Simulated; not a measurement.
Input and command of a calculation (plane waves; scalar-relativistic PAW potentials unless the input names others):

```yaml
crystal:
  lattice:
    - [3.4048722488, 0.0, 0.0]
    - [-1.7024361244, 2.9487058642, 0.0]
    - [0.0, 0.0, 5.365373]
  atoms:
    - { symbol: Mg, position: [0.3333333333, 0.6666666667, 0.49674] }
    - { symbol: Zn, position: [0.6666666667, 0.3333333333, 0.003184] }
    - { symbol: O, position: [0.3333333333, 0.6666666667, 0.882732] }
    - { symbol: O, position: [0.6666666667, 0.3333333333, 0.389344] }
basis:
  ecutwfc: 420
kpoints:
  mp_grid: { grid: [9, 9, 6] }
hamiltonian:
  xc: pbesol
scf:
  occupations: { method: fermi_dirac, width: 0.3 }
  n_extra_bands: 0
  max_iter: 100
output:
  forces: true
  eigenvalues: true
  stress: true
```

```bash
dft run input.yaml --threads 1 --pin off --max-ram 1228MiB --backend cpu --events-out ev --progress --plain --runs-dir out
```

Question: What is wrong with this input?

Answer: The program refuses it, because of too few bands (scf.n_extra_bands: not typed → 0). Also changed, but not at fault: scf.occupations: {"method": "gaussian", "width": 0.05} → {"method": "fermi_dirac", "width": 0.3}. With the sound run's settings it is accepted.

Abridged log:
```
Error: inconsistent input (scf.n_extra_bands, scf.occupations.method): n_bands = 17 leaves no empty band above the 17 bands per channel that the deck's 34 electrons occupy, and the occupations search for the Fermi level (a smearing at a finite width, or tetrahedra): a level found among occupied bands alone can fill a metal as an insulator; raise scf.n_extra_bands until at least 18 bands are solved (omitted, it auto-derives to 23) (see scf.n_extra_bands in the input reference)
```